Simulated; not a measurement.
**CdO: a sweep of one setting**

```xyz
2
Lattice="0.0000 2.3481 2.3481 2.3481 0.0000 2.3481 2.3481 2.3481 0.0000" Properties=species:S:1:pos:R:3 pbc="T T T"
Cd    0.0000    0.0000    0.0000
O     2.3481    2.3481    2.3481
```

Atoms are numbered in the order listed.

The geometry is COD entry 9006671, unchecked; take it as a test cell.

Theory: DFT, PBE, all-electron LAPW, scalar-relativistic.

Sampling and basis: a Γ-centred 11×11×11 k mesh, Fermi–Dirac smearing of 0.02 eV, basis error target 0.5 meV/atom, no spin polarisation. One setting is then changed at a time.

```tsv
LAPW cutoff (eV)	free energy less the base's (meV/atom)	P (GPa)
330 (base)	0.0	6.34
180	?	6.55
220	?	6.38
260	1.0	6.35
320	0.0	6.34
```

Task: Fill in "free energy less the base's (meV/atom)" for the row "180".

Result: 18.2.

Task: Give the missing entry: row "220", column "free energy less the base's (meV/atom)".

Result: 4.2.

Cost: 5 timed runs behind this (inputs of 2 atoms) took 7.9 to 17 s of wall time each (median 12 s), on one thread of AMD EPYC 7R43 (Zen 3), where recorded. Some hosts were shared, so the times are rough. The program was a development build.
